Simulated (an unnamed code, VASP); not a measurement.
# Al35GaN36 (Ga_Al) in two plane-wave programs, part 2 of 2

Aim: how closely do two programs agree when they are given the same cell, functional and k mesh? Of the first pair: The structure shown is the start of the unnamed-code relaxation below; VASP solves that cell, so the two are compared at the walk's first step.

VASP 6.6.1 and the unnamed code.

So far: Set-up; the unnamed code: relaxation, r2SCAN.

**3. VASP: single point, r2SCAN, start cell, pair 1**

Level of this step: r2SCAN, spin-polarised from a ferromagnetic start; plane waves and PAW (Al, N, Ga_d) (VASP).

The same cell, functional and mesh now go to VASP, with its own data sets.

Lines of VASP's logs that name or quote its potential files are left out.

Contents of INCAR:

```
SYSTEM = Al35GaN36
PREC = Accurate
ENCUT = 580
EDIFF = 1E-06
NELM = 200
ISMEAR = 0
SIGMA = 0.01
LREAL = Auto
ALGO = Normal
METAGGA = R2SCAN
LASPH = .TRUE.
NELECT = 299
NBANDS = 200
ISPIN = 2
MAGMOM = 0 0 0.02 0 0 0 0 0 -0 0 0.02 -0 0 0 0.02 -0 0 0 0 0 0 0 -0 0 0 0 0 0 -0 0 0 0 -0 0 0 -0 0 0.03 -0 0 0 0 0 -0 -0 0.02 0.04 -0 -0 0.03 0.04 0.01 0 -0 0 0.01 -0 -0 0.04 0 0 0 0 0 0 0 0 0.01 0 0 0 0
LORBIT = 11
LWAVE = .FALSE.
LCHARG = .FALSE.
ISIF = 2
ISYM = 0
NUPDOWN = 1
GGA_COMPAT = .FALSE.
LMIXTAU = .TRUE.
NCORE = 2
```

Contents of POSCAR:

```
Al35GaN36
1.0
    9.3195655359      0.0000000860      0.0000000000
   -4.6597828424      8.0709804634      0.0000000000
    0.0000000000      0.0000000000      9.9564777190
Al N Ga
35 36 1
Direct
    0.2230820835      0.1129632248      0.2448098684
    0.1117174797      0.2267100012      0.5027057903
    0.2164958046      0.1062624281      0.7500678664
    0.1110542868      0.2170564033      0.9981549982
    0.2161472161      0.4409192907      0.2504731161
    0.1069434533      0.5548175976      0.4961061672
    0.2183876791      0.4466940538      0.7490148836
    0.1123070676      0.5613034266      0.9985805503
    0.2163552851      0.7732556174      0.2502255386
    0.1087267348      0.8870166423      0.5041927619
    0.2279191722      0.7808352416      0.7515648818
    0.1099926699      0.8901633480      0.9949701370
    0.5546254548      0.1094163164      0.2544313432
    0.4449738159      0.2278068904      0.5000892023
    0.5507761395      0.1094652572      0.7527200092
    0.4468262745      0.2198404481      0.9963911214
    0.5511936267      0.4460723166      0.2495235836
    0.5607267861      0.4485541711      0.7472328277
    0.4458623821      0.5512794860      0.9981438497
    0.5580014388      0.7781431241      0.2450581490
    0.4410758474      0.8903089277      0.4965489945
    0.5585695891      0.7759204697      0.7526565329
    0.4391433199      0.8835800055      0.9988526345
    0.8869337126      0.1150124112      0.2482408006
    0.7764399203      0.2253370506      0.5029927391
    0.8869227290      0.1072662643      0.7535390739
    0.7716504872      0.2185398591      0.9991401860
    0.8846436797      0.4399103603      0.2524795486
    0.7769322357      0.5508505383      0.4966550561
    0.8924914396      0.4494871397      0.7523376450
    0.7784894060      0.5611568450      0.9987192540
    0.8932878818      0.7778740082      0.2525389069
    0.7736765141      0.8860468646      0.5032918409
    0.8918940571      0.7755220015      0.7469731977
    0.7747000854      0.8835171843      0.9971271247
    0.2209025763      0.1125106157      0.4358861761
    0.1049380609      0.2194237737      0.1907243760
    0.2245584596      0.1149129260      0.9443423935
    0.1078539408      0.2241767278      0.6930438851
    0.2252992382      0.4469274826      0.4446662891
    0.1070329216      0.5507454777      0.1931483256
    0.2183266990      0.4421203839      0.9365095030
    0.1122090198      0.5533964567      0.6946411367
    0.2269698941      0.7828617612      0.4384051392
    0.1123321074      0.8938451807      0.1876246854
    0.2274349638      0.7775345274      0.9408970988
    0.1106589100      0.8930611371      0.6875461577
    0.5531329327      0.1148365997      0.4403050078
    0.4413401161      0.2186140792      0.1942949158
    0.5610343628      0.1154979814      0.9386330451
    0.4469803665      0.2204188165      0.6868306436
    0.5574583971      0.4413692944      0.4433368029
    0.4414727561      0.5573745324      0.1872604000
    0.5526005457      0.4408598148      0.9443469132
    0.4435593260      0.5519538775      0.6864032837
    0.5578040210      0.7796706956      0.4357745904
    0.4390795412      0.8874157229      0.1881568013
    0.5599850617      0.7763034467      0.9397641680
    0.4444196657      0.8927884282      0.6869616136
    0.8948649307      0.1154385056      0.4399747706
    0.7834125130      0.2266634074      0.1918282804
    0.8911467505      0.1085734165      0.9435747525
    0.7723052459      0.2185591876      0.6925861931
    0.8841135924      0.4389201461      0.4416690444
    0.7826767026      0.5602466706      0.1881520808
    0.8888645920      0.4432654669      0.9452999610
    0.7753634069      0.5592627753      0.6908756484
    0.8839973556      0.7723034336      0.4416067734
    0.7722935764      0.8836835829      0.1907709788
    0.8920644041      0.7819421633      0.9439726844
    0.7833261401      0.8912156293      0.6925926211
    0.4386478976      0.5523345004      0.4978555810
```

Contents of KPOINTS:

```
Points of the shifted mesh
1
Reciprocal
 0.2500000000  0.2500000000  0.2500000000 1
```

The projector-augmented-wave data sets are Al, N and Ga_d (PBE family, release 64).

Started as:

```console
$ mpirun -np 8 vasp_std
```

Numbers of over 12 decimals in the logs are rounded to 6 here.

Output:

```text
[banner, memory and clock lines left out]
running    8 mpi-ranks, on    1 nodes
[...]
|                                                                             |
|               ----> ADVICE to this user running VASP <----                  |
|                                                                             |
|     You enforced a specific xc type in the INCAR file but a different       |
|     [... a line on the potential file left out ...]
|     I HOPE YOU KNOW WHAT YOU ARE DOING!                                     |
|                                                                             |

 LDA part: xc-table for (None), standard interpolation
 POSCAR, INCAR and KPOINTS ok, starting setup
[...]
entering main loop
       N       E                     dE             d eps       ncg     rms          rms(c)
DAV:   1     0.185906025995E+04    0.18591E+04   -0.14520E+05   800   0.161E+03
DAV:   2    -0.557383331515E+03   -0.24164E+04   -0.22624E+04  1016   0.361E+02
DAV:   3    -0.829193248377E+03   -0.27181E+03   -0.26703E+03   944   0.136E+02
DAV:   4    -0.840629437264E+03   -0.11436E+02   -0.11348E+02  1056   0.302E+01
DAV:   5    -0.840900977558E+03   -0.27154E+00   -0.27066E+00   952   0.433E+00BRMIX: very serious problems
 the old and the new charge density differ
 old charge density:   298.00000 new  299.00000
    0.538E+01
DAV:   6    -0.709003723509E+03    0.13190E+03   -0.29987E+02   984   0.387E+01    0.233E+01
DAV:   7    -0.682345037029E+03    0.26659E+02   -0.19571E+01  1056   0.130E+01    0.132E+01
DAV:   8    -0.709436763698E+03   -0.27092E+02   -0.86943E+00   880   0.111E+01    0.776E+00
DAV:   9    -0.674850596791E+03    0.34586E+02   -0.91629E+00   832   0.859E+00    0.232E+00
[...]
DAV:  28    -0.681913397226E+03   -0.36032E-04   -0.35279E-05   984   0.302E-02    0.141E-02
DAV:  29    -0.681913405456E+03   -0.82296E-05   -0.17376E-05   944   0.121E-02    0.637E-03
DAV:  30    -0.681913406364E+03   -0.90809E-06   -0.35247E-06   776   0.586E-03
   1 F= -.68191341E+03 E0= -.68191341E+03  d E =-.546595E-20  mag=     1.0000
```

Hardware: 8 MPI ranks of Intel Xeon 6975P-C (Granite Rapids), shared host.

Parts of OUTCAR (step 3):

```text
  FREE ENERGIE OF THE ION-ELECTRON SYSTEM (eV)
  ---------------------------------------------------
  free  energy   TOTEN  =      -681.9134063641 eV

  energy  without entropy=     -681.9134063641  energy(sigma->0) =     -681.91340636

 magnetization (x)
# of ion       s       p       d       tot
------------------------------------------
    1        0.001   0.002   0.000   0.003
    2        0.000   0.001   0.000   0.001
    3        0.002   0.008   0.000   0.010
    4        0.004   0.002   0.000   0.007
    5        0.002   0.003   0.000   0.004
    6        0.002   0.002   0.000   0.004
    7        0.000   0.002   0.000   0.002
    8        0.005   0.005   0.000   0.010
    9        0.000   0.001   0.000   0.001
   10        0.001   0.002   0.000   0.004
   11        0.003   0.009   0.000   0.012
   12       -0.000   0.001   0.000   0.001
   13        0.001   0.000   0.000   0.001
[...]
--------------------------------------------------
tot          0.139   0.102   0.000   0.242
```

The cell is charged against a uniform background.

The run ends at a pressure of 3.98 GPa, with forces up to 3.1 eV/Å.

**4. Comparison**

Known differences besides the potentials themselves: VASP starts from the moments at which the unnamed code ended; VASP keeps PBE cores, the unnamed code makes them for the functional; fixed occupations in the unnamed code, narrow Gaussian smearing in VASP; the cutoff is 500 eV in the unnamed code and 580 eV in VASP (PREC = Accurate, projectors in real space). Total energies have different zeros and are not compared.

Forces on 8 of the 72 atoms, those with the largest forces and the largest differences (eV/Å; atoms numbered as in POSCAR):

| atom | unnamed code x, y, z | VASP x, y, z |
| --- | --- | --- |
| Al3 | 1.158, 1.336, 0.158 | 1.160, 1.347, 0.145 |
| Al27 | 1.653, 0.781, 0.472 | 1.664, 0.797, 0.472 |
| N40 | -2.421, -0.965, -1.369 | -2.519, -1.029, -1.425 |
| N43 | -1.140, 1.147, -1.397 | -1.127, 1.143, -1.421 |
| N55 | -0.195, 0.618, 2.049 | -0.198, 0.621, 2.151 |
| N56 | -0.606, 0.499, 0.108 | -0.610, 0.573, 0.084 |
| N61 | -1.429, -1.101, -0.438 | -1.437, -1.112, -0.444 |
| Ga72 | 1.744, 1.281, 0.092 | 1.773, 1.308, 0.112 |

The forces differ by 17 meV/Å r.m.s., which is 2.1 % of the r.m.s. force of 0.785 eV/Å (both taken over all components). At the cell compared the moments add up to 1.19 μB in the unnamed code and 0.27 μB in VASP, so unlike magnetic states are compared. The cell carries a charge of -1 e against a uniform background, so its pressure also hangs on how the neutralising background is counted, and in a defect's cell a gap may be the spacing between its levels.

**5. The unnamed code: relaxation, r2SCAN**

This run makes the geometry at which the two programs are then compared.

The structure compared here is the end of the unnamed-code relaxation.

This is the run of step 2 again, met here at its other cell.

**6. VASP: single point, r2SCAN, relaxed atoms in a fixed cell, pair 2**

The same cell, functional and mesh now go to VASP, with its own data sets.

INCAR is that of step 3.

Contents of POSCAR:

```
Al35GaN36
1.0
    9.3195655372      0.0000000854      0.0000000000
   -4.6597828426      8.0709804647      0.0000000000
    0.0000000000      0.0000000000      9.9564777200
Al N Ga
35 36 1
Direct
    0.2212289450      0.1113184661      0.2485773551
    0.1107294507      0.2204217680      0.5032487233
    0.2302958534      0.1022057102      0.7532857300
    0.1095295733      0.2222602751      0.0002891843
    0.2207783065      0.4438094168      0.2504683586
    0.1107812653      0.5571784773      0.5031819735
    0.2202721136      0.4434828082      0.7508815010
    0.1096705572      0.5542717590      0.0003901822
    0.2214099896      0.7769516961      0.2486285527
    0.1088550345      0.8878558282      0.4968476828
    0.2304359259      0.7950280667      0.7534068829
    0.1117397871      0.8893159444      0.9998891528
    0.5556389798      0.1113594650      0.2486029866
    0.4446687045      0.2233228003      0.4969420449
    0.5374141539      0.1022413104      0.7534295071
    0.4429972826      0.2204007097      0.9998179831
    0.5556026743      0.4447432154      0.2470755892
    0.5559524416      0.4447637532      0.7497758553
    0.4432153279      0.5551800707      0.9986233602
    0.5557186295      0.7778229033      0.2471431335
    0.4449325415      0.8887034524      0.4970936006
    0.5560846141      0.7781198636      0.7497931690
    0.4431410561      0.8897024609      0.9998547768
    0.8885442043      0.1113144112      0.2513781026
    0.7753356454      0.2211836401      0.5028737331
    0.8883994831      0.1113712849      0.7495347134
    0.7785333108      0.2228696475      0.0003146890
    0.8885563224      0.4442367021      0.2514335013
    0.7776861934      0.5557124678      0.5000440973
    0.8885430598      0.4439238967      0.7495893166
    0.7778522881      0.5552458162      0.9987130403
    0.8877104030      0.7773301474      0.2481924410
    0.7777705486      0.8889633523      0.5000391785
    0.8874163213      0.7770075296      0.7485246435
    0.7779480023      0.8896072447      0.9987022891
    0.2213399683      0.1112269067      0.4384597001
    0.1097896705      0.2222704238      0.1911264690
    0.2198042154      0.1123136969      0.9452755035
    0.1128624896      0.2195834281      0.6932225212
    0.2158612689      0.4414142074      0.4405323441
    0.1098369698      0.5540676954      0.1912982892
    0.2207443644      0.4440295486      0.9415792641
    0.1131731370      0.5597166958      0.6931200866
    0.2215985093      0.7776257296      0.4386044184
    0.1102957897      0.8883363890      0.1906686468
    0.2199129531      0.7748076410      0.9454957233
    0.1017237743      0.8840299480      0.6834782889
    0.5549068797      0.1113066806      0.4384112838
    0.4439757265      0.2219778359      0.1902398542
    0.5580581409      0.1128886529      0.9455098820
    0.4482724476      0.2310791733      0.6835450760
    0.5585265753      0.4438975019      0.4356357123
    0.4433098098      0.5549417439      0.1894026476
    0.5548275749      0.4439293369      0.9409054810
    0.4443563354      0.5554564393      0.6963553611
    0.5586977250      0.7822196644      0.4358117742
    0.4442038607      0.8885784646      0.1902976389
    0.5549520712      0.7785069343      0.9408945886
    0.4485807083      0.8841815519      0.6838317134
    0.8881524889      0.1113597961      0.4419216000
    0.7788218577      0.2226655665      0.1915576408
    0.8880978372      0.1113814534      0.9405066805
    0.7726995411      0.2194677891      0.6928424333
    0.8882502361      0.4444165240      0.4419837863
    0.7782210948      0.5551791986      0.1889604447
    0.8882597195      0.4443287868      0.9405125198
    0.7772081438      0.5552609674      0.6906229629
    0.8863354901      0.7769033326      0.4375253580
    0.7783010154      0.8895615412      0.1889268351
    0.8884987928      0.7779591685      0.9398747041
    0.7772446131      0.8881127025      0.6904735836
    0.4443359387      0.5557244694      0.5008151263
```

KPOINTS is that of step 3.

Started as:

```console
$ mpirun -np 8 vasp_std
```

Output:

```text
[banner, memory and clock lines left out]
running    8 mpi-ranks, on    1 nodes
[...]
[... a notice as in an earlier step ...]

 LDA part: xc-table for (None), standard interpolation
 POSCAR, INCAR and KPOINTS ok, starting setup
[...]
entering main loop
       N       E                     dE             d eps       ncg     rms          rms(c)
DAV:   1     0.184856789709E+04    0.18486E+04   -0.14537E+05   800   0.161E+03
DAV:   2    -0.566569192912E+03   -0.24151E+04   -0.22607E+04  1048   0.361E+02
DAV:   3    -0.830802064553E+03   -0.26423E+03   -0.25993E+03   968   0.133E+02
DAV:   4    -0.841446362631E+03   -0.10644E+02   -0.10570E+02  1016   0.293E+01
DAV:   5    -0.841750128529E+03   -0.30377E+00   -0.30291E+00   984   0.469E+00BRMIX: very serious problems
 the old and the new charge density differ
 old charge density:   298.00000 new  299.00000
    0.536E+01
DAV:   6    -0.711348880242E+03    0.13040E+03   -0.29935E+02   984   0.384E+01    0.233E+01
DAV:   7    -0.684699013387E+03    0.26650E+02   -0.19213E+01  1072   0.131E+01    0.132E+01
DAV:   8    -0.711844433290E+03   -0.27145E+02   -0.88943E+00   904   0.111E+01    0.788E+00
DAV:   9    -0.677069188548E+03    0.34775E+02   -0.91050E+00   832   0.847E+00    0.227E+00
[...]
DAV:  23    -0.684403812011E+03   -0.13072E-04   -0.21564E-06   576   0.864E-03    0.593E-03
DAV:  24    -0.684403813414E+03   -0.14032E-05   -0.76259E-07   496   0.339E-03    0.285E-03
DAV:  25    -0.684403813504E+03   -0.90444E-07   -0.35121E-07   496   0.197E-03
   1 F= -.68440381E+03 E0= -.68440381E+03  d E =-.830286E-14  mag=     1.0000
```

From OUTCAR (step 6):

```text
  FREE ENERGIE OF THE ION-ELECTRON SYSTEM (eV)
  ---------------------------------------------------
  free  energy   TOTEN  =      -684.4038135043 eV

  energy  without entropy=     -684.4038135043  energy(sigma->0) =     -684.40381350

 magnetization (x)
# of ion       s       p       d       tot
------------------------------------------
    1        0.000   0.000   0.000   0.000
    2        0.000   0.000   0.000   0.000
    3        0.004   0.021   0.000   0.026
    4        0.003   0.003   0.000   0.007
    5        0.000   0.000   0.000   0.001
    6        0.000   0.000   0.000   0.000
    7        0.000   0.000   0.000   0.000
    8        0.003   0.003   0.000   0.006
    9       -0.000  -0.000   0.000  -0.000
   10        0.001   0.001   0.000   0.002
   11        0.005   0.021   0.000   0.027
   12       -0.000  -0.001   0.000  -0.001
   13       -0.000  -0.000   0.000  -0.000
[...]
--------------------------------------------------
tot          0.094   0.247   0.000   0.341
```

The run ends at a pressure of 3.10 GPa, with forces up to 0.083 eV/Å.

**7. Comparison**

Both answers:

| quantity | unnamed code | VASP | difference |
| --- | --- | --- | --- |
| total moment, fixed by the input (μB) | 1.00 | 1.00 | 0.00 |

The largest component of a force difference here is 73 meV/Å. The cell carries a charge of -1 e against a uniform background, so its pressure also hangs on how the neutralising background is counted, and in a defect's cell a gap may be the spacing between its levels.

**8. Results**

| Property | Result |
| --- | --- |
| r.m.s. force difference (single point, r2SCAN, start cell, pair 1) | 2.1 % of the r.m.s. force |
| difference in total moment, fixed by the input (single point, r2SCAN, relaxed atoms in a fixed cell, pair 2) | 0 μB |
| r.m.s. force difference (single point, r2SCAN, relaxed atoms in a fixed cell, pair 2) | 11 meV/Å |

What this shows: The r.m.s. force difference is 11 meV/Å (single point, r2SCAN, relaxed atoms in a fixed cell, pair 2), within the 12 meV/Å picked in this series as the mark of a large difference. The single point, r2SCAN, start cell, pair 1 pair compares unlike magnetic states, so its differences don't measure the programs. The single point, r2SCAN, relaxed atoms in a fixed cell, pair 2 pair compares unlike magnetic states, so its differences don't measure the programs. Such differences can come from data sets, numerical settings and the points named under the comparisons, not from the functional's error against experiment.

[Lines on the potential files, build, host, timing and source positions are cut from VASP's logs without a mark.]

[Logs are printed without paths, hosts, clocks, repeated set-up lines and the standing remarks that a program may print on its own settings, such as how far it seeks lower states.]

[Hosts, paths, dates, database ids (printed as entryN), source tags and the programs' standing remarks are cut or masked in the printed files.]

[VASP runs that did not converge can be left out without a line of their own.]
